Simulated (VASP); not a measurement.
Li2Se:

```
Se Li
1.0
     0.00000    3.00250    3.00250
     3.00250    0.00000    3.00250
     3.00250    3.00250    0.00000
Se Li
1 2
Direct
  0.00000 0.00000 0.00000
  0.75000 0.75000 0.75000
  0.25000 0.25000 0.25000
```

```yaml
Program: VASP 6.6.1
Task: relaxation of cell and atoms
Functional: PBE
Dispersion: D4
Potentials_or_basis: VASP PAW PBE potentials, release 64 (Se, Li_sv)
Cutoff: 600 eV
k_mesh: 8 × 8 × 8
Occupations: fermi-dirac, width 0.05 eV
Spin: no spin polarisation
```

At the start: pressure -1.2 GPa; volume 18.05 Å³/atom.

Task: How do energy, volume and symmetry change on relaxing?

Result: Over 3 steps the energy falls by 2.6 meV/atom and the volume is 17.40 Å³/atom (-3.6 %); space group Fm-3m (No. 225, to 0.05 Å).

Step by step:
| step | energy change (eV) | largest force (eV/Å) | pressure (GPa) | volume (Å³) |
| --- | --- | --- | --- | --- |
| 1 | 0.0000 | 0.0000 | -1.23 | 54.14 |
| 2 | -0.0061 | 0.0000 | -0.58 | 53.05 |
| 3 | -0.0077 | 0.0000 | 0.00 | 52.19 |

Final structure:
```cif
data_structure
_symmetry_space_group_name_H-M 'P 1'
_symmetry_Int_Tables_number 1
_cell_length_a 4.1946
_cell_length_b 4.1946
_cell_length_c 4.1946
_cell_angle_alpha 60.000
_cell_angle_beta 60.000
_cell_angle_gamma 60.000
_cell_volume 52.19
loop_
_atom_site_label
_atom_site_type_symbol
_atom_site_fract_x
_atom_site_fract_y
_atom_site_fract_z
_atom_site_occupancy
Se1 Se 0.00000 0.00000 0.00000 1
Li1 Li 0.75000 0.75000 0.75000 1
Li2 Li 0.25000 0.25000 0.25000 1
```

Caveat: the cutoff is under 1.25 times the usual one of these potentials, so pressure, stress and relaxed cells hold a basis-set (Pulay) error.

Time and hardware: the PBE+D4 cell relaxation behind this (3 atoms in its input) took 38 s on one MPI rank of Intel Xeon 6975P-C (Granite Rapids). Command: `mpirun -np 1 vasp_std > vasp.out`. The host was shared, so the time is rough.
